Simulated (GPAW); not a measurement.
The system is Mo.

```
Mo
1.0
     0.15753    2.01904    1.91183
     2.12473   -0.02640    2.09576
     2.02995    2.10820    0.06838
Mo
1
Cartesian
  0.0000 0.0000 0.0000
```

The cell isn't the ideal one: cell sheared at random, sigma 0.06, atoms nudged by 0.01 Å.

- Program: GPAW 26.7.0
- Task: relaxation of cell and atoms
- Functional: SOGGA
- Potentials or basis: PAW data sets generated in the run's folder for this functional
- Cutoff: 600 eV
- Basis: pw
- k mesh: 10 × 9 × 10
- Occupations: fermi-dirac, width 0.05 eV
- Spin: no spin polarisation

At the start: pressure -9.4 GPa; volume 16.27 Å³/atom.

**Question.** How do energy, volume and symmetry change on relaxing?

**Answer.** Over 17 steps the energy falls by 409.5 meV/atom and the volume is 15.26 Å³/atom (-6.2 %); space group Im-3m (No. 229, to 0.05 Å).

Step by step:
```
step  energy change (eV)  largest force (eV/Å)  pressure (GPa)  volume (Å³)
   1              0.0000                0.0000           -9.42        16.27
   2             -0.0272                0.0000            0.28        15.61
   3             -0.0356                0.0000            1.68        15.52
   4             -0.0690                0.0000            4.28        15.33
   5             -0.1189                0.0000            5.18        15.30
   6              0.4877                0.0000           25.06        15.22
   7             -0.1376                0.0000            1.38        15.53
   8             -0.1465                0.0000            1.14        15.54
   9             -0.2156                0.0000            1.87        15.47
  10             -0.2620                0.0000            1.15        15.44
  11             -0.3115                0.0000            0.49        15.39
  12             -0.3682                0.0000           -1.10        15.39
  13             -0.4024                0.0000           -0.05        15.27
  14             -0.4076                0.0000           -0.77        15.31
  15             -0.4088                0.0000           -0.35        15.29
  16             -0.4095                0.0000            0.23        15.25
  17             -0.4095                0.0000            0.10        15.26
```

Final structure:
```
CELL_PARAMETERS angstrom
0.05768 2.19050 1.57440
2.25635 -0.03285 1.51923
2.22454 2.18970 -0.03142
ATOMIC_POSITIONS crystal
Mo 0.00000 0.00000 0.00000
```

Caveat: the real-space grid changes only in steps as the cell moves.

Time and hardware: the SOGGA cell relaxation behind this took 14 min of wall time on one thread of Intel Xeon Platinum 8488C (Sapphire Rapids). The host was shared with other jobs, which can slow a run.
